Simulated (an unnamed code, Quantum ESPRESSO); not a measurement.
# NbRh: changing the pressure

The cell as given:

It takes space group P4/mmm (No. 123, tetragonal). Conventional cell: a = 2.842 Å, b = 2.842 Å, c = 3.809 Å, α = 90.00°, β = 90.00°, γ = 90.00°. Rh (site symmetry 4/mmm) is surrounded by 8 Nb at 2.77 Å and 4 Rh at 2.84 Å. Nb (site symmetry 4/mmm) is surrounded by 8 Rh at 2.77 Å and 4 Nb at 2.84 Å.

Kept alike: task relaxation of cell and atoms; functional PBEsol; k mesh 9 × 9 × 7; occupations fermi-dirac, width 0.05 eV; no spin polarisation. Program: Quantum ESPRESSO, GBRV 1.5 PBEsol, cutoff 707 eV. The mesh is that of the run's cell of 2 atoms. No spin-orbit coupling.

| pressure, P (GPa) | volume (Å³/atom) | first edge of the run's cell (Å) | third edge of the run's cell (Å) |
| --- | --- | --- | --- |
| 0 | 15.291 | 2.822 | 3.841 |
| 2 | 15.169 | 2.813 | 3.833 |
| 5 | 14.994 | 2.802 | 3.820 |
| 10 | 14.725 | 2.784 | 3.801 |
| 20 | 14.254 | 2.751 | 3.767 |
| 30 | 13.850 | 2.723 | 3.737 |

The relaxations keep at least the cell's symmetry (P4/mmm). For a metal such a mesh leaves the last digits unconverged. The runs follow the start's structure, whether or not it is the stable one at these pressures.

What does the pressure change here?

The volume falls from 15.291 to 13.850 Å³/atom between 0 and 30 GPa. The volume falls ever more slowly, since the solid stiffens under load. At the pressures aimed at, which the runs meet within some tenths of a GPa, the step from 0 to 5 GPa gives a mean bulk modulus near 255 GPa, the last step 348 GPa. A twin series (unnamed code, all-electron LAPW, scalar-relativistic) moves it by -1.4504 between 0 and 30, against -1.4410 Å³/atom here. The first edge of the run's cell falls from 2.822 to 2.723 Å between 0 and 30 GPa. A twin series (unnamed code, all-electron LAPW, scalar-relativistic) moves it by -0.0995 between 0 and 30, against -0.0990 Å here. The third edge of the run's cell falls from 3.841 to 3.737 Å between 0 and 30 GPa. A twin series (unnamed code, all-electron LAPW, scalar-relativistic) moves it by -0.1052 between 0 and 30, against -0.1047 Å here.

Compression is mildly anisotropic: the first edge shortens proportionally more than the third at every step, so the axial ratio rises steadily towards the value at which this layered ordered cell would have an ideal fcc-like metric. Geometrically, the in-plane contacts between like atoms, the longer ones at the start, shrink more than the Nb–Rh contacts, and the two distances draw together. This suggests that the unlike bonds are the stiffer ones, as expected when an early and a late 4d metal share electrons in a common d band whose bonding states are largely filled and whose antibonding states are only partly occupied. The same d bonding accounts for the high resistance to compression already present at low pressure. The further stiffening reflects the steeply growing kinetic-energy and core-overlap repulsion as the atoms approach. The close match with the all-electron series makes a pseudopotential artefact an unlikely source of the anisotropy. The bonding explanation remains an inference, since neither a density of states nor a charge analysis accompanies the structural data.

Wall-clock times with 2 atoms in the input: PBEsol cell relaxation in the unnamed code (2 runs), 80 to 83 s each on one thread. They ran on Arm Neoverse V1. The times give a sense of scale. The hosts were shared with other jobs. The unnamed code was a development build. The version of Quantum ESPRESSO was 7.5.
